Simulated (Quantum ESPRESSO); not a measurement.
# NiTe2 (Melonite) under changes of volume

One of the cells (22.795 Å³/atom); the others are scaled copies at fixed shape and fractional positions:

```
Te Ni
1.0
     3.86100    0.00000    0.00000
    -1.93050    3.34372    0.00000
     0.00000    0.00000    5.29700
Te Ni
2 1
Direct
  0.66667 0.33333 0.75000
  0.33333 0.66667 0.25000
  0.00000 0.00000 0.00000
```

- Program: Quantum ESPRESSO 7.5
- Functional: PBEsol
- Potentials or basis: GBRV 1.5 PBEsol
- Cutoff: 612 eV
- Density cutoff: 4898 eV
- k mesh: 8 × 8 × 5
- Occupations: fermi-dirac, width 0.05 eV
- Spin: collinear spin, ferromagnetic start
- Starting moments: [0.0, 0.0, 1.0] μB

| volume (Å³/atom) | energy over the lowest point (meV/atom) | pressure (GPa) | largest force (eV/Å) |
| --- | --- | --- | --- |
| 21.427 | ? | ? | ? |
| 21.883 | 1.10 | 1.3 | 0.242 |
| 22.339 | 0.00 | -0.6 | 0.080 |
| 22.795 | 4.06 | -2.3 | 0.068 |
| 23.251 | 12.68 | -3.8 | 0.205 |
| 23.707 | 25.35 | -5.2 | 0.330 |
| 24.163 | 41.60 | -6.3 | 0.445 |

Q: What does the run at 21.427 Å³/atom give?

A: Energy over the lowest point 8.02 meV/atom; pressure 3.5 GPa; largest force 0.418 eV/Å.

Worked out: A Birch-Murnaghan fit of order 3 (a polynomial in V^(-2/3)) to the other rows has its minimum at 22.20 Å³/atom with B0 = V·E''(V) = 91 GPa and B' = 4.9 at fixed shape and positions, which overstates the stiffness. It gives 8.02 meV/atom at 21.427 Å³/atom, against the run's 8.02, and -dE/dV = 3.5 GPa, against 3.5.

Energies are extrapolated to zero smearing.

Time and hardware: 7 timed runs behind this (PBEsol single point; inputs of 3 atoms) took 2.1 to 2.4 min of wall time each (median 2.2 min), on 2 MPI ranks of Intel Xeon at 2.5 GHz (Skylake/Cascade Lake). Launch command: `OMP_NUM_THREADS=1 mpirun -n 2 pw.x -nk 2 -in pw.in > pw.out`. The hosts were shared with other jobs.
